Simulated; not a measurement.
## A plane-wave run on CaMgSi

input.yaml

```yaml
crystal:
  lattice:
    - [7.555305, 0.0, 0.0]
    - [0.0, 4.47774426, 0.0]
    - [0.0, 0.0, 8.41937764]
  atoms:
    - { symbol: Ca, position: [0.01955, 0.25, 0.68067] }
    - { symbol: Ca, position: [0.48045, 0.75, 0.18067] }
    - { symbol: Ca, position: [0.51955, 0.25, 0.81933] }
    - { symbol: Ca, position: [0.98045, 0.75, 0.31933] }
    - { symbol: Si, position: [0.27059, 0.25, 0.3856] }
    - { symbol: Si, position: [0.22941, 0.75, 0.8856] }
    - { symbol: Si, position: [0.77059, 0.25, 0.1144] }
    - { symbol: Si, position: [0.72941, 0.75, 0.6144] }
    - { symbol: Mg, position: [0.14414, 0.25, 0.06382] }
    - { symbol: Mg, position: [0.35586, 0.75, 0.56382] }
    - { symbol: Mg, position: [0.64414, 0.25, 0.43618] }
    - { symbol: Mg, position: [0.85586, 0.75, 0.93618] }
  symmetry: { tolerance: 0.0003 }
kpoints:
  mp_grid: { grid: [5, 8, 4], shift: [0, 0, 0] }
  band_path:
    path:
      - [0.0, 0.0, 0.0]
      - [0.5, 0.0, 0.0]
      - [0.5, 0.5, 0.0]
      - [0.0, 0.5, 0.0]
      - [0.0, 0.0, 0.0]
      - [0.0, 0.0, 0.5]
      - [0.5, 0.0, 0.5]
      - [0.5, 0.5, 0.5]
      - [0.0, 0.5, 0.5]
      - [0.0, 0.0, 0.5]
      - [0.5, 0.0, 0.0]
    npoints: 6
magnetization:
  spin_polarized: false
scf:
  occupations: { method: fermi_dirac }
  lower_state_search: "off"
  max_iter: 200
hamiltonian:
  pseudopotentials: { kind: paw }
  xc: r2scan
basis:
  ecutwfc: 500
  fft_grid_basis: typed
output:
  forces: true
  stress: true
  eigenvalues: true
  bader: true
  populations: true
  elf: true
  write_potential: true
  volumetric_format: npy
  dos:
    e_range: [-12, 8]
    de: 0.05
    projected: { site_lists: { Ca: [Ca], Mg: [Mg], Si: [Si] } }
checkpoint:
  read: saved_state
```

The saved state is an earlier solution for the same cell, perhaps on another mesh. 

Output (shortened):

```
Pseudopotentials: kind: paw
Pseudopotential: Ca, paw, valence charge 10, recommended cutoff 500 eV (meta_gga), Ca.paw
Pseudopotential: Si, paw, valence charge 4, recommended cutoff 500 eV (meta_gga), Si.paw
Pseudopotential: Mg, paw, valence charge 10, recommended cutoff 500 eV (meta_gga), Mg.paw
Functional definition: r2SCAN
  exchange = r2scan_x(k0 = k0, k1 = k1, a1 = a1)
  correlation = r2scan_c
Crystal: 12 atoms, lattice volume = 284.834 Å³
Basis set: ecut = 500 eV, 7209 PW (Γ), exchange–correlation on 240×144×256 points (64 copies of the dense FFT grid, shifted against one another)
Bands: 60, of which v1, the nominal top of the filled ones, is band 48 counted from 1 (47 counted from 0)
Symmetry: 8 space group operations
Space group: Pnma (ITA 62), of the structure as read, at distance tolerance 2.0e-3 Å
k-points: 45 of 160
Initial density: read from a saved state, or passed on in memory by an earlier SCF of this step, an earlier step, the calling program or the single point that the run made first
Functional: x = r2scan, c = r2scan; τ floored in thin density (d = 2e-4 eV/Å³)
SCF iter   1: F=-17554.5530 eV  Δρ=8.81e-4  dr2=1.88e-3  dr2_τ=2.82e-4
SCF iter   2: F=-17554.5534 eV  Δρ=5.48e-4  dr2=8.83e-4  dr2_τ=7.86e-5
SCF iter   3: F=-17554.5536 eV  Δρ=1.04e-4  dr2=3.88e-5  dr2_τ=4.35e-6
SCF iter   4: F=-17554.5537 eV  Δρ=3.49e-5  dr2=7.26e-6  dr2_τ=2.78e-7
SCF iter   5: F=-17554.5537 eV  Δρ=9.32e-6  dr2=4.25e-7  dr2_τ=1.97e-8
SCF iter   6: F=-17554.5537 eV  Δρ=2.75e-6  dr2=2.54e-8  dr2_τ=1.15e-9
Free energy (F): -17554.5537 eV
Harris-Foulkes:  -17554.5537 eV  (|F-HF|=9.38e-9)
Internal energy: -17554.5322 eV  (E = F + TS)
E sigma→0 (E₀):  -17554.5430 eV
Entropy (-TS):   -0.0214 eV (-1.786 meV/atom)
Fermi energy:    6.8371 eV
--- Per-component energies (eV) ---
  E_band       = -2049.4867
  E_kinetic    = 1564.8770
  E_local      = -9856.3276  (includes V_loc(G=0)·N_el)
  E_nonlocal   = 733.9723
  E_hartree    = 3498.0288
  E_xc         = -857.3394
  E_vxc        = -1124.8432  (∫ρ·V_xc dr)
  E_paw        = -6717.1671  (= ΣΔE_a)
  E_vpaw       = -426.8899  (= ΣTr[D̂ρ^β])
  E_aug_tail   =  0.0000  (compensation charges beyond the density's cutoff)
  E_vtau       = 63.6698  (kinetic-family band-sum trace: ∫τ·v_τ [+ j·A + Jᵃ·Aᵃ] dr)
  E_ewald      = -5919.2830
  E_core_change = -1.2932  (= ΣΔE_core)
  E_smearing   = -0.0214  (= −TS)
--- Forces (eV/Å), atoms counted from 1 ---
  atom   1  Ca     0.0026     0.0000     0.0097
  atom   2  Ca    -0.0026     0.0000     0.0097
  atom   3  Ca     0.0026     0.0000    -0.0097
  atom   4  Ca    -0.0026     0.0000    -0.0097
  atom   5  Si     0.0202     0.0000     0.0249
  atom   6  Si    -0.0202     0.0000     0.0249
  atom   7  Si     0.0202     0.0000    -0.0249
  atom   8  Si    -0.0202     0.0000    -0.0249
  atom   9  Mg    -0.0483     0.0000    -0.0389
  atom  10  Mg     0.0483     0.0000    -0.0389
  atom  11  Mg    -0.0483     0.0000     0.0389
  atom  12  Mg     0.0483     0.0000     0.0389
--- Stress (GPa, compression-positive) ---
       -1.8089       0.0000       0.0000
        0.0000      -2.0680       0.0000
        0.0000       0.0000      -2.1871
  P = ⅓ Tr σ = -2.0213 GPa (-20.213 kbar)
```

Origin: a database entry at a rescaled volume.

The run behind this (12 atoms in its input) took 3.5 min (wall time) on one thread (processor not recorded). The program was a development build.
